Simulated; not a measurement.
**LaSiNi: La vacancy**

All numbers are calculated (PBE, no spin polarisation, no spin-orbit coupling; PAW set soft_2, 420 eV, k-mesh 3×3×3), not measured.

The relaxed host crystal (no gap at this level of theory):

```cif
data_structure
_symmetry_space_group_name_H-M 'P 1'
_symmetry_Int_Tables_number 1
_cell_length_a 7.6124
_cell_length_b 7.6124
_cell_length_c 7.6124
_cell_angle_alpha 148.047
_cell_angle_beta 148.047
_cell_angle_gamma 45.816
_cell_volume 123.13
loop_
_atom_site_label
_atom_site_type_symbol
_atom_site_fract_x
_atom_site_fract_y
_atom_site_fract_z
_atom_site_occupancy
La1 La 0.50189 0.50189 0.00000 1
La2 La 0.25189 0.75189 0.50000 1
Ni1 Ni 0.66269 0.16269 0.50000 1
Ni2 Ni 0.91269 0.91269 0.00000 1
Si1 Si 0.08169 0.08169 0.00000 1
Si2 Si 0.83169 0.33169 0.50000 1
```

Supercell of 24 atoms, rows of the matrix [[0,1,0],[2,0,2],[0,-2,-2]] times the cell vectors; La vacancy at (0.502, 0.502, 0.000) in fractions of the cell above. Atoms are relaxed at the host's cell, from a start shaken by 0.05 Å near the defect. The cell loses 1 of its 8 La, so this is a heavily defective crystal.

Distances from the empty La site (Å), by shell of the perfect crystal:

```
shell  perfect crystal    relaxed, charge 0
 2 Ni             3.08  3.07 (3.06 to 3.08)
 6 Si             3.17  3.17 (3.15 to 3.19)
 4 Ni             3.22                 3.21
```

| charge | gap of the cell on the mesh (eV) |
| --- | --- |
| 0 | 0.00 |

Formation energy of the neutral defect: 4.21 eV, taking atoms from and to the elements' standard states (no corrections for gases), so it belongs to those chemical potentials alone.

Relaxed cell at charge 0:

```
LaSiNi V_La charge 0
1.0
     2.0952   -2.0952    7.0121
     0.0000    8.3810    0.0000
    -8.3810    0.0000    0.0000
La Ni Si
7 8 8
Direct
  0.0031 0.2497 0.7530
  0.0021 0.7492 0.2507
  0.9989 0.7494 0.7513
  0.5045 0.1276 0.3737
  0.5075 0.1283 0.8808
  0.4979 0.6210 0.3747
  0.5045 0.6250 0.8765
  0.3262 0.3300 0.5796
  0.3301 0.3311 0.0856
  0.3269 0.8312 0.5802
  0.3320 0.8337 0.0859
  0.8290 0.4568 0.4578
  0.8300 0.4564 0.9576
  0.8307 0.9567 0.4592
  0.8295 0.9564 0.9569
  0.1653 0.0419 0.0417
  0.1670 0.0420 0.5440
  0.1669 0.5404 0.0381
  0.1638 0.5390 0.5459
  0.6632 0.4164 0.6664
  0.6708 0.4193 0.1679
  0.6632 0.9150 0.6655
  0.6725 0.9151 0.1697
```

Caveats: a metal with Cr, Mn, Fe, Co or Ni was run without spin, and may be magnetic; small supercell, so energies and levels can be off by tenths of an eV; one random start near the defect, so other minima are possible.

Wall time of the runs, where recorded: PBE single point (24 atoms), 19 s; PBE cell relaxation (6 atoms), 36 s; PBE relaxation (23 atoms), 2.8 min. They ran on 8 threads of Arm Neoverse V1. Launch command: `dft run input.yaml --threads 8 --pin off --max-ram 14336MiB --backend cpu --events-out ev --progress --plain --runs-dir out`. This isn't a like-for-like benchmark. The machines were shared, and the program was a development build.
